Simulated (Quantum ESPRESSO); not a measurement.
# HfN (Fm-3m) in Quantum ESPRESSO: notebook

Runs on HfN. Level: PBE. Tasks: phonons.

Program: Quantum ESPRESSO 7.5. These are calculated values, not measurements. Logs are shortened: lines on timing, memory, paths and dates and some standing lists are left out, and cuts for length are marked.

### Step 1. The crystal as given

It takes space group Fm-3m (No. 225, cubic). The conventional cell has a = 4.512 Å, b = 4.512 Å, c = 4.512 Å, α = 90.00°, β = 90.00°, γ = 90.00°. Around Hf (site symmetry m-3m) lie 6 N at 2.26 Å. N (site symmetry m-3m) is surrounded by 6 Hf at 2.26 Å.

### Step 2. Phonons, PBE

Input file pw.in:

```
&CONTROL
  calculation = 'scf'
  prefix = 'pwscf'
  outdir = './tmp'
  pseudo_dir = './pseudo'
  tprnfor = .true.
  tstress = .true.
  disk_io = 'low'
/
&SYSTEM
  ibrav = 0
  nat = 2
  ntyp = 2
  ecutwfc = 45
  ecutrho = 360
  nbnd = 15
  occupations = 'smearing'
  smearing = 'mv'
  degauss = 0.01469973
/
&ELECTRONS
  conv_thr = 4d-10
  electron_maxstep = 120
  mixing_beta = 0.5
/
ATOMIC_SPECIES
Hf   178.4900 hf_pbe_v1.uspp.F.UPF
N     14.0070 n_pbe_v1.2.uspp.F.UPF
CELL_PARAMETERS angstrom
   0.0000000000    2.2560000000    2.2560000000
   2.2560000000    0.0000000000    2.2560000000
   2.2560000000    2.2560000000    0.0000000000
ATOMIC_POSITIONS crystal
Hf     0.0000000000    0.0000000000    0.0000000000
N      0.5000000000    0.5000000000    0.5000000000
K_POINTS automatic
10 10 10 0 0 0
```

Input file relax.in:

```
&CONTROL
  calculation = 'vc-relax'
  prefix = 'pwscf'
  outdir = './tmp'
  pseudo_dir = './pseudo'
  tprnfor = .true.
  tstress = .true.
  disk_io = 'low'
  nstep = 40
  forc_conv_thr = 0.0001
  etot_conv_thr = 1d-06
/
&SYSTEM
  ibrav = 0
  nat = 2
  ntyp = 2
  ecutwfc = 45
  ecutrho = 360
  nbnd = 15
  occupations = 'smearing'
  smearing = 'mv'
  degauss = 0.01469973
/
&ELECTRONS
  conv_thr = 4d-10
  electron_maxstep = 120
  mixing_beta = 0.5
/
&IONS
  ion_dynamics = 'bfgs'
/
&CELL
  cell_dynamics = 'bfgs'
  press = 0
  press_conv_thr = 0.2
/
ATOMIC_SPECIES
Hf   178.4900 hf_pbe_v1.uspp.F.UPF
N     14.0070 n_pbe_v1.2.uspp.F.UPF
CELL_PARAMETERS angstrom
   0.0000000000    2.2560000000    2.2560000000
   2.2560000000    0.0000000000    2.2560000000
   2.2560000000    2.2560000000    0.0000000000
ATOMIC_POSITIONS crystal
Hf     0.0000000000    0.0000000000    0.0000000000
N      0.5000000000    0.5000000000    0.5000000000
K_POINTS automatic
10 10 10 0 0 0
```

Input file scf2.in:

```
&CONTROL
  calculation = 'scf'
  prefix = 'pwscf'
  outdir = './tmp'
  pseudo_dir = './pseudo'
  tprnfor = .true.
  tstress = .true.
  disk_io = 'low'
/
&SYSTEM
  ibrav = 0
  nat = 2
  ntyp = 2
  ecutwfc = 45
  ecutrho = 360
  nbnd = 15
  occupations = 'smearing'
  smearing = 'mv'
  degauss = 0.01469973
/
&ELECTRONS
  conv_thr = 1d-13
  electron_maxstep = 120
  mixing_beta = 0.5
  startingpot = 'file'
  startingwfc = 'file'
/
ATOMIC_SPECIES
Hf   178.4900 hf_pbe_v1.uspp.F.UPF
N     14.0070 n_pbe_v1.2.uspp.F.UPF
CELL_PARAMETERS angstrom
   0.0000000000    2.2710899043    2.2710899043
   2.2710899043    0.0000000000    2.2710899043
   2.2710899043    2.2710899043    0.0000000000
ATOMIC_POSITIONS crystal
Hf     0.0000000000    0.0000000000    0.0000000000
N      0.5000000000    0.5000000000    0.5000000000
K_POINTS automatic
10 10 10 0 0 0
```

Input file ph.in:

```
phonons of HfN
&INPUTPH
  prefix = 'pwscf'
  outdir = './tmp'
  tr2_ph = 1d-18
  fildyn = 'dyn'
  niter_ph = 90
  alpha_mix(1) = 0.4
/
0.0000000000 0.0000000000 0.0000000000
```

Input file dynmat.in:

```
&INPUT
  fildyn = 'dyn'
  asr = 'crystal'
  filout = 'dynmat.disp'
  fileig = 'dynmat.eig'
/
```

Potentials or basis: GBRV 1.5 PBE.

Started as:

```
$ OMP_NUM_THREADS=1 pw.x -in pw.in > pw.out
$ OMP_NUM_THREADS=1 pw.x -in relax.in > relax.out
$ OMP_NUM_THREADS=1 pw.x -in scf2.in > scf2.out
$ OMP_NUM_THREADS=1 ph.x -in ph.in > ph.out
$ OMP_NUM_THREADS=1 dynmat.x -in dynmat.in > dynmat.out
```

pw.out:

```text
This program is part of the open-source Quantum ESPRESSO suite
     for quantum simulation of materials; please cite
[... 9 lines left out ...]
     --------------------
     sticks:   dense  smooth     PW     G-vecs:    dense   smooth      PW
     Sum         913     451    151                17933     6303    1243

     Using Slab Decomposition

     bravais-lattice index     =            0
     lattice parameter (alat)  =       6.0291  a.u.
     unit-cell volume          =     154.9687 (a.u.)^3
     number of atoms/cell      =            2
     number of atomic types    =            2
     number of electrons       =        17.00
     number of Kohn-Sham states=           15
     kinetic-energy cutoff     =      45.0000  Ry
     charge density cutoff     =     360.0000  Ry
     scf convergence threshold =      4.0E-10
     mixing beta               =       0.5000
     number of iterations used =            8  plain     mixing
     Exchange-correlation= SLA  PW   PBE  PBE
                           (   1   4   3   4   0   0   0)

     celldm(1)=   6.029107  celldm(2)=   0.000000  celldm(3)=   0.000000
     celldm(4)=   0.000000  celldm(5)=   0.000000  celldm(6)=   0.000000

     crystal axes: (cart. coord. in units of alat)
               a(1) = (   0.000000   0.707107   0.707107 )
               a(2) = (   0.707107   0.000000   0.707107 )
               a(3) = (   0.707107   0.707107   0.000000 )

     reciprocal axes: (cart. coord. in units 2 pi/alat)
               b(1) = ( -0.707107  0.707107  0.707107 )
               b(2) = (  0.707107 -0.707107  0.707107 )
               b(3) = (  0.707107  0.707107 -0.707107 )

     PseudoPot. # 1 for Hf read from file:
     hf_pbe_v1.uspp.F.UPF
     Pseudo is Ultrasoft + core correction, Zval = 12.0
     Generated by new atomic code, or converted to UPF format
     Using radial grid of  921 points,  8 beta functions with:
                l(1) =   0
                l(2) =   0
                l(3) =   0
                l(4) =   1
                l(5) =   1
                l(6) =   2
                l(7) =   2
                l(8) =   3
     Q(r) pseudized with  6 coefficients,  rinner =    1.200   1.200   1.200
                                                       1.200   1.200   1.200
                                                       1.200

     PseudoPot. # 2 for N  read from file:
     n_pbe_v1.2.uspp.F.UPF
     Pseudo is Ultrasoft + core correction, Zval =  5.0
     Generated by new atomic code, or converted to UPF format
     Using radial grid of  729 points,  4 beta functions with:
                l(1) =   0
                l(2) =   0
                l(3) =   1
                l(4) =   1
     Q(r) pseudized with  8 coefficients,  rinner =    0.900   0.900   0.900

     atomic species   valence    mass     pseudopotential
     Hf               12.00   178.49000     Hf( 1.00)
     N                 5.00    14.00700     N ( 1.00)

     48 Sym. Ops., with inversion, found

   Cartesian axes

     site n.     atom                  positions (alat units)
         1        Hf     tau(   1) = (   0.0000000   0.0000000   0.0000000  )
         2        N      tau(   2) = (   0.7071068   0.7071068   0.7071068  )

     number of k points=    47  Marzari-Vanderbilt smearing, width (Ry)=  0.0147
                       cart. coord. in units 2pi/alat
        k(    1) = (   0.0000000   0.0000000   0.0000000), wk =   0.0020000
        k(    2) = (   0.0707107   0.0707107  -0.0707107), wk =   0.0160000
        k(    3) = (   0.1414214   0.1414214  -0.1414214), wk =   0.0160000
        k(    4) = (   0.2121320   0.2121320  -0.2121320), wk =   0.0160000
        k(    5) = (   0.2828427   0.2828427  -0.2828427), wk =   0.0160000
        k(    6) = (  -0.3535534  -0.3535534   0.3535534), wk =   0.0080000
[... 39 lines left out ...]
        k(   46) = (  -0.0707107  -0.3535534   0.6363961), wk =   0.0480000
        k(   47) = (  -0.7071068   0.2828427   0.0000000), wk =   0.0240000

     Dense  grid:    17933 G-vectors     FFT dimensions: (  40,  40,  40)

     Smooth grid:     6303 G-vectors     FFT dimensions: (  25,  25,  25)

     Initial potential from superposition of free atoms

     starting charge      15.0000, renormalised to      17.0000

     negative rho (up, down):  1.224E-01 0.000E+00
     Starting wfcs are   17 randomized atomic wfcs

     Self-consistent Calculation

     iteration #  1     ecut=    45.00 Ry     beta= 0.50
     Davidson diagonalization with overlap
     ethr =  1.00E-02,  avg # of iterations =  2.9

     negative rho (up, down):  1.124E-01 0.000E+00

     total energy              =    -179.02931019 Ry
     estimated scf accuracy    <       1.57305582 Ry

     iteration #  2     ecut=    45.00 Ry     beta= 0.50
     Davidson diagonalization with overlap
     ethr =  9.25E-03,  avg # of iterations =  2.0

     negative rho (up, down):  1.118E-01 0.000E+00

     total energy              =    -179.28326538 Ry
     estimated scf accuracy    <       0.43140114 Ry

     iteration #  3     ecut=    45.00 Ry     beta= 0.50
     Davidson diagonalization with overlap
     ethr =  2.54E-03,  avg # of iterations =  2.1

     negative rho (up, down):  1.122E-01 0.000E+00

     total energy              =    -179.34899318 Ry
     estimated scf accuracy    <       0.03868334 Ry

     iteration #  4     ecut=    45.00 Ry     beta= 0.50
     Davidson diagonalization with overlap
     ethr =  2.28E-04,  avg # of iterations =  2.0
[... 37 lines left out ...]
     negative rho (up, down):  1.137E-01 0.000E+00

     total energy              =    -179.35701094 Ry
     estimated scf accuracy    <       0.00000005 Ry

     iteration #  9     ecut=    45.00 Ry     beta= 0.50
     Davidson diagonalization with overlap
     ethr =  3.09E-10,  avg # of iterations =  1.9

     negative rho (up, down):  1.137E-01 0.000E+00

     total energy              =    -179.35701095 Ry
     estimated scf accuracy    <          6.8E-09 Ry

     iteration # 10     ecut=    45.00 Ry     beta= 0.50
     Davidson diagonalization with overlap
     ethr =  3.98E-11,  avg # of iterations =  1.9

     negative rho (up, down):  1.137E-01 0.000E+00

     End of self-consistent calculation

          k = 0.0000 0.0000 0.0000 (   749 PWs)   bands (ev):

   -43.6976 -12.1027 -12.1027 -12.1027   1.4467  15.9252  15.9252  15.9252
    18.6342  18.6342  18.6342  20.8131  20.9697  20.9697  28.4539

          k = 0.0707 0.0707-0.0707 (   803 PWs)   bands (ev):

   -43.6917 -12.2056 -12.1116 -12.1116   1.6758  15.0076  15.3827  15.3827
    18.8585  18.9615  18.9615  21.5100  21.7062  21.7062  29.2192

          k = 0.1414 0.1414-0.1414 (   800 PWs)   bands (ev):

   -43.6761 -12.4636 -12.1337 -12.1337   2.2918  13.3360  14.3872  14.3872
    19.2419  19.7812  19.7812  22.9542  23.3748  23.3748  31.0532

          k = 0.2121 0.2121-0.2121 (   790 PWs)   bands (ev):

   -43.6568 -12.7641 -12.1608 -12.1608   3.1100  11.7294  13.5123  13.5123
    19.9692  20.9431  20.9431  24.1818  25.2964  25.2964  31.9405

          k = 0.2828 0.2828-0.2828 (   790 PWs)   bands (ev):

   -43.6411 -12.9948 -12.1824 -12.1824   3.8630  10.5229  12.9456  12.9456
    21.1554  22.1463  22.1463  24.2393  27.0159  27.0159  31.2948

          k =-0.3536-0.3536 0.3536 (   796 PWs)   bands (ev):

   -43.6351 -13.0803 -12.1907 -12.1907   4.1906  10.0494  12.7511  12.7511
    22.2728  22.7203  22.7203  23.3904  27.8807  27.8807  31.2021

          k = 0.1414-0.0000 0.0000 (   797 PWs)   bands (ev):
[... 99 lines left out ...]
          k =-0.0000-0.4243 0.4243 (   788 PWs)   bands (ev):

   -43.6244 -12.7973 -12.5974 -12.2482   3.5457  11.3985  13.2161  13.4444
    20.7317  21.5453  22.1404  24.1233  27.6604  29.1829  29.8957

          k = 0.5657-0.0000 0.0000 (   789 PWs)   bands (ev):

   -43.6226 -12.8512 -12.3876 -12.3876   2.6406  12.9147  15.1829  15.1829
    15.3798  22.8657  23.9691  24.2608  24.2608  27.8229  29.2161

          k =-0.0707-0.6364 0.6364 (   782 PWs)   bands (ev):

   -43.6166 -12.8775 -12.4513 -12.3961   2.6689  13.3082  14.2450  14.9478
    16.2092  23.5669  24.1002  24.3268  24.8060  27.2982  28.6487

          k = 0.0000-0.5657 0.5657 (   782 PWs)   bands (ev):

   -43.6153 -12.8215 -12.5768 -12.3646   2.9242  13.1356  13.4504  14.3270
    17.3824  23.3286  23.8449  24.9085  25.1761  27.4920  29.4793

          k =-0.7071 0.0000 0.0000 (   790 PWs)   bands (ev):

   -43.6146 -12.9114 -12.4172 -12.4172   2.5262  13.5374  15.1469  15.2581
    15.2581  23.1195  24.5623  24.5623  24.6367  27.0430  28.0291

          k = 0.2828 0.1414 0.0000 (   802 PWs)   bands (ev):

   -43.6637 -12.5453 -12.2498 -12.1616   2.6219  12.3741  14.1844  14.6018
    18.1509  20.9330  21.5547  21.8605  23.4552  26.1440  32.3998

          k = 0.3536 0.2121-0.0707 (   795 PWs)   bands (ev):

   -43.6469 -12.7483 -12.3188 -12.1900   3.1701  11.6217  13.4438  13.9804
    18.7758  21.6859  22.6013  23.0423  24.9231  27.3206  31.7761

          k =-0.2828-0.4243 0.5657 (   794 PWs)   bands (ev):

   -43.6332 -12.9142 -12.3527 -12.2263   3.6268  11.0545  13.0490  13.4262
    19.7813  22.4885  22.6151  24.5398  26.3232  27.9722  30.3098

          k =-0.2121-0.3536 0.4950 (   794 PWs)   bands (ev):

   -43.6280 -12.9772 -12.3609 -12.2438   3.8061  10.8327  13.0609  13.0909
    20.9410  21.4243  23.1194  25.3413  27.2038  27.8753  29.9230

          k = 0.4243 0.1414-0.0000 (   798 PWs)   bands (ev):

   -43.6405 -12.7304 -12.3525 -12.2719   2.9634  11.9462  14.1742  14.3085
    17.3643  22.6208  22.8961  23.2227  23.9989  27.9863  31.5435

          k =-0.2121-0.4950 0.6364 (   789 PWs)   bands (ev):

   -43.6281 -12.8265 -12.4347 -12.3063   3.2132  11.9333  13.4928  13.9098
    18.1929  22.8175  23.4930  23.9098  25.6648  28.3047  29.7723

          k =-0.1414-0.4243 0.5657 (   791 PWs)   bands (ev):
[... 9 lines left out ...]
          k = 0.0000-0.2828 0.4243 (   783 PWs)   bands (ev):

   -43.6333 -12.8004 -12.4629 -12.2284   3.4203  11.4421  13.2240  13.6869
    19.4856  22.3423  22.4038  23.4566  26.5271  28.1613  30.4865

          k =-0.1414-0.5657 0.7071 (   786 PWs)   bands (ev):

   -43.6218 -12.8360 -12.4348 -12.3826   2.8512  12.7712  14.1778  14.2962
    16.9382  23.3233  23.6627  24.2005  24.9743  27.9080  29.2898

          k =-0.0707-0.4950 0.6364 (   775 PWs)   bands (ev):

   -43.6165 -12.8116 -12.5470 -12.3903   3.0111  12.9090  13.5000  13.9751
    17.9232  22.5165  24.2796  24.4213  25.5950  27.9969  29.6689

          k = 0.0000-0.4243 0.5657 (   789 PWs)   bands (ev):

   -43.6172 -12.7043 -12.7012 -12.3456   3.2654  12.2343  13.4213  13.6077
    19.2888  21.4183  23.8303  24.7588  25.9909  29.0941  30.8240

          k =-0.7071 0.1414 0.0000 (   782 PWs)   bands (ev):

   -43.6146 -12.8657 -12.4660 -12.4307   2.7289  13.4901  14.1354  14.2803
    16.8263  23.4827  23.7833  24.5680  25.2247  27.2299  28.8703

          k =-0.1414-0.4243 0.7071 (   776 PWs)   bands (ev):

   -43.6197 -12.7885 -12.5565 -12.3642   3.2362  12.2509  13.4626  13.6007
    19.0634  21.5892  24.0362  24.1356  26.2757  28.8634  30.0391

          k =-0.0707-0.3536 0.6364 (   778 PWs)   bands (ev):

   -43.6165 -12.7414 -12.6249 -12.3977   3.2457  12.3762  13.4302  13.5270
    20.1603  20.2423  24.2907  24.7724  25.5433  29.5101  30.6835

          k =-0.7071 0.2828 0.0000 (   778 PWs)   bands (ev):

   -43.6145 -12.7447 -12.5921 -12.4525   3.0896  12.9802  13.4401  13.5906
    18.9317  21.2994  24.4280  24.5772  25.3212  28.9948  30.5490

     the Fermi energy is    19.0242 ev

!    total energy              =    -179.35701095 Ry
     estimated scf accuracy    <          5.4E-12 Ry
     smearing contrib. (-TS)   =      -0.00011145 Ry
     internal energy E=F+TS    =    -179.35689949 Ry

     The total energy is F=E-TS. E is the sum of the following terms:
     one-electron contribution =      -5.02095360 Ry
     hartree contribution      =      13.23578149 Ry
     xc contribution           =     -81.35985201 Ry
     ewald contribution        =    -106.21187538 Ry

     convergence has been achieved in  10 iterations

     negative rho (up, down):  1.137E-01 0.000E+00

     Forces acting on atoms (cartesian axes, Ry/au):

     atom    1 type  1   force =    -0.00000000   -0.00000000    0.00000000
     atom    2 type  2   force =     0.00000000    0.00000000   -0.00000000

     Total force =     0.000000     Total SCF correction =     0.000000

     Computing stress (Cartesian axis) and pressure

     negative rho (up, down):  1.137E-01 0.000E+00
          total   stress  (Ry/bohr**3)                   (kbar)     P=       56.32
   0.00038283  -0.00000000  -0.00000000           56.32       -0.00       -0.00
  -0.00000000   0.00038283  -0.00000000           -0.00       56.32       -0.00
  -0.00000000  -0.00000000   0.00038283           -0.00       -0.00       56.32

=------------------------------------------------------------------------------=
   JOB DONE.
=------------------------------------------------------------------------------=
```

Run time: 3 min. Hardware: 1 thread of Arm Neoverse V1, shared host; peak memory 0.17 GiB.

What came out:

```yaml
Free_energy: -2440.2853 eV
Relaxed_volume: 11.71 Å³/atom
Relaxed_cell: a = 3.212 Å, b = 3.212 Å, c = 3.212 Å, α = 60.00°, β = 60.00°, γ = 60.00°
Space_group_after_relaxing_to_0.05_Å: Fm-3m (No. 225)
Pressure_after_relaxing: 0.0 GPa
Band_gap_on_the_k_mesh: none (metal or under the smearing width)
Highest_phonon_frequency_at_Γ: 476 cm⁻¹
```

The path:
```
step  energy change (eV)  largest force (eV/Å)  pressure (GPa)  volume (Å³)
   1              0.0000                0.0000            5.63        22.96
   2             -0.0066                0.0000           -2.27        23.63
   3             -0.0080                0.0000           -0.07        23.43
   4             -0.0080                0.0000            0.00        23.43
```

Final structure:
```
Hf N
1.0
     0.00000    2.27109    2.27109
     2.27109    0.00000    2.27109
     2.27109    2.27109    0.00000
Hf N
1 1
Direct
  0.00000 0.00000 0.00000
  0.50000 0.50000 0.50000
```

Phonon frequencies in cm⁻¹ (negative: imaginary):
```tsv
q point	frequencies
(0.000, 0.000, 0.000)	-2 -2 -2 476 476 476
```

Optical modes at Γ, degenerate ones joined:
```csv
cm⁻¹,components,symmetry,active in
476,3,T1u,IR
```

The run has no spin-orbit coupling, so splittings on Hf are missing.

(Continued in part 2 of 2.)
